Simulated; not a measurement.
# K2PtS2: an axial (c/a) deformation path

One table from this session's results is given with a row withheld; the runs are named, their logs left out.

Program: an electronic-structure code. Level of theory: DFT PBE, scalar-relativistic, plane waves, PAW. These are calculated values, not measurements.

1 further run of the same task is left out (set aside as unsound or not needed).

## Starting point

Symmetry: Immm, No. 71, orthorhombic system. The conventional cell has a = 3.590 Å, b = 7.080 Å, c = 9.370 Å, α = 90.00°, β = 90.00°, γ = 90.00°. Around K (site symmetry mm2) lie 6 S at 3.24 to 3.27 Å and 2 Pt at 3.40 Å and 3 K at 3.59 to 3.60 Å. Pt (site symmetry mmm) has 4 S at 2.36 Å as nearest neighbours. S (site symmetry m2m) has 2 Pt at 2.36 Å and 6 K at 3.24 to 3.27 Å as nearest neighbours.

As a file:

```
CELL_PARAMETERS angstrom
-1.79500 3.54000 4.68500
1.79500 -3.54000 4.68500
1.79500 3.54000 -4.68500
ATOMIC_POSITIONS crystal
K 0.30800 0.80800 0.50000
K 0.69200 0.19200 0.50000
Pt 0.00000 0.00000 0.00000
S 0.78400 0.50000 0.28400
S 0.21600 0.50000 0.71600
```

The structure comes from the Crystallography Open Database.

The first run:

input.yaml reads:

```yaml
crystal:
  lattice:
    - [-1.795, 3.54, 4.685]
    - [1.795, -3.54, 4.685]
    - [1.795, 3.54, -4.685]
  atoms:
    - { symbol: K, position: [0.308, 0.808, 0.5] }
    - { symbol: K, position: [0.692, 0.192, 0.5] }
    - { symbol: Pt, position: [0.0, 0.0, 0.0] }
    - { symbol: S, position: [0.784, 0.5, 0.284] }
    - { symbol: S, position: [0.216, 0.5, 0.716] }
basis:
  ecutwfc: 420
kpoints:
  mp_grid: { grid: [6, 6, 6] }
hamiltonian:
  xc: pbe
scf:
  occupations: { method: gaussian, width: 0.1 }
output:
  forces: true
  stress: true
  eigenvalues: true
```

Steps of the session up to this table: Quick check of gap, pressure and forces; The undisturbed cell; Point ρ = 0.850; Point ρ = 1.200; ρ = 0.920; At ρ = 1.100.

One table of the session follows, with a row left open; its other results are not shown here.

The scan, with free energies counted from the undisturbed cell:

```
    ρ  ΔE (meV/atom)  pressure (GPa)  gap on the mesh (eV)
0.850           98.1            -1.0                  1.03
0.920           22.3             0.2                  1.16
1.000            0.0             2.4                  1.29
1.100              ?               ?                     ?
1.200          200.5            10.6                  1.53
```

Estimate the missing values for ρ = 1.100.

Worked estimate for «ΔE (meV/atom)». A straight line through the neighbours (1.000, 0.0) and (1.200, 200.5) gives 0.0 + (200.5 − 0.0) × (1.100 − 1.000) / (1.200 − 1.000) = 100.3; a parabola fitted to 3 rows on both sides gives 54.5.

As computed: ΔE (meV/atom): 57.8; pressure (GPa): 6.0; gap on the mesh (eV): 1.42. In «ΔE (meV/atom)» the line misses by +42.5 and the parabola by -3.3.

Run times: 6 of the runs behind this (PBE single point; inputs of 5 atoms) needed 5.5 to 24 s of wall time each (median 18 s), on one thread (processor not recorded). The program was a development build.
